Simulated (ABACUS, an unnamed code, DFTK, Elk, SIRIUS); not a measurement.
# Fitting the PBE energy curve of TaN

```cif
data_structure
_symmetry_space_group_name_H-M 'Fm-3m'
_symmetry_Int_Tables_number 225
_cell_length_a 4.4226
_cell_length_b 4.4226
_cell_length_c 4.4226
_cell_angle_alpha 90.000
_cell_angle_beta 90.000
_cell_angle_gamma 90.000
_cell_volume 86.51
loop_
_atom_site_label
_atom_site_type_symbol
_atom_site_symmetry_multiplicity
_atom_site_Wyckoff_symbol
_atom_site_fract_x
_atom_site_fract_y
_atom_site_fract_z
_atom_site_occupancy
Ta1 Ta 4 b 0.50000 0.00000 0.00000 1
N1 N 4 a 0.00000 0.00000 0.00000 1
```

The cell comes from a database or a generator and needn't be the stable form of this composition.

The cell was scaled at fixed shape and fractions and run with SIRIUS, PseudoDojo 0.4.1 PBE standard (scalar relativistic), cutoff 1152 eV; PBE, k mesh 10 × 10 × 10 on the cell of 2 atoms, fermi-dirac occupations of 0.05 eV, no spin polarisation, no spin-orbit coupling. Energies are those that the program minimises, any entropy of the smearing included. For a metal such a mesh isn't converged to the digits shown.

| V (Å³/atom) | energy over the lowest row (meV/atom) |
| --- | --- |
| 10.1645 | 37.07 |
| 10.3807 | 14.27 |
| 10.5970 | ? |
| 10.8133 | 0.00 |
| 11.0295 | 6.40 |
| 11.2458 | 20.59 |
| 11.4621 | 41.76 |

Task: Fit the third-order Birch-Murnaghan form, give V0, B0 and B′, and predict the energy left open.

Result: With y = (V0/V)^(2/3), E = E0 + (9 V0 B0/16) [(y - 1)³ B′ + (y - 1)² (6 - 4y)]. Least squares through the rows shown give V0 = 10.7588 Å³/atom, E0 = -0.28 meV, B0 = 328.8 GPa (1 eV/Å³ = 160.218 GPa) and B′ = 4.46, with a largest miss of 0.00 meV. At V = 10.5970 the form with these constants gives 2.29 meV; the run gave 2.29 meV an atom. Other set-ups at this level, from all their volumes (Å³/atom, GPa): ABACUS, PseudoDojo NC SR 0.4.1 PBE standard, plane waves: V0 10.760, B0 328.6; the unnamed code, unnamed-code PAW (earlier soft set): V0 10.762, B0 330.1; DFTK, PseudoDojo SR PBE 0.4.1 standard (PBE): V0 10.760, B0 328.7; Elk, all-electron APW+lo, large basis: V0 10.774, B0 326.9.

The fit describes a very stiff nitride, with a bulk modulus of 328.8 GPa and an equilibrium volume slightly below that of the listed cell. The stiffness is typical of rocksalt transition-metal nitrides: Ta 5d and N 2p states form strong, directional covalent bonds, and uniform compression shortens all of them at once. The electrons left over after the N 2p-derived bands are filled occupy Ta d states, which make the compound metallic and probably add some metal-metal bonding. The positive B′ reflects repulsion that steepens as the ions are pushed together.

The set-ups agree closely. Elk's lower modulus is about what B′ would imply for its larger volume, whereas the unnamed-code result breaks that pattern, being stiffer at a volume slightly above the fitted one. The open point lies inside the fitted range, so its recovery confirms a smooth curve rather than any power to extrapolate. Resistance to uniform compression also says little about hardness or dynamical stability, which depend on shear and on atomic displacements that this scaling never samples.

Wall time of the runs with 2 atoms in the input: PBE equation of state in the unnamed code, 7.3 s on one thread. The hosts were shared with other jobs. The unnamed code was a development build.
